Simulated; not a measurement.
Input of a run:

File input.yaml:

```yaml
crystal:
  lattice:
    - [4.1681106533, 0.0, 0.0]
    - [-2.0840553266, 3.6096897115, 0.0]
    - [0.0, 0.0, 6.83999007]
  atoms:
    - { symbol: In, position: [0.3333333333, 0.6666666667, 0.00019625] }
    - { symbol: In, position: [0.6666666667, 0.3333333333, 0.50019625] }
    - { symbol: P, position: [0.3333333333, 0.6666666667, 0.37480475] }
    - { symbol: P, position: [0.6666666667, 0.3333333333, 0.87480475] }
hamiltonian:
  xc: pbe
  pseudopotentials: { kind: paw }
kpoints:
  mp_grid: { grid: [7, 7, 4] }
scf:
  occupations: { method: gaussian, width: 0.015 }
output:
  forces: true
  stress: true
  eigenvalues: true
```

Potentials or basis: built-in PAW.

The run is started by

```bash
$ dft run input.yaml --threads 2 --pin off --max-ram 5632MiB --backend cpu --events-out ev --progress --plain --runs-dir out
```

Task: What does it give for the band gap on the k mesh?

Result: 0.66 eV, direct.

Task: Estimate the pressure.

Result: 1.7 GPa.

Caveat: odd divisions of the mesh miss points on the zone boundary, where band edges often lie, so the gap on the mesh can be too wide; spin-orbit coupling is left out, which moves the levels of the heavy elements.

The PBE single point behind this (4 atoms in its input) took 3 s on 2 threads of Intel Xeon at 2.7 GHz, with a peak memory of 0.37 GiB. The host was shared, so the time is rough. The program was a development build.
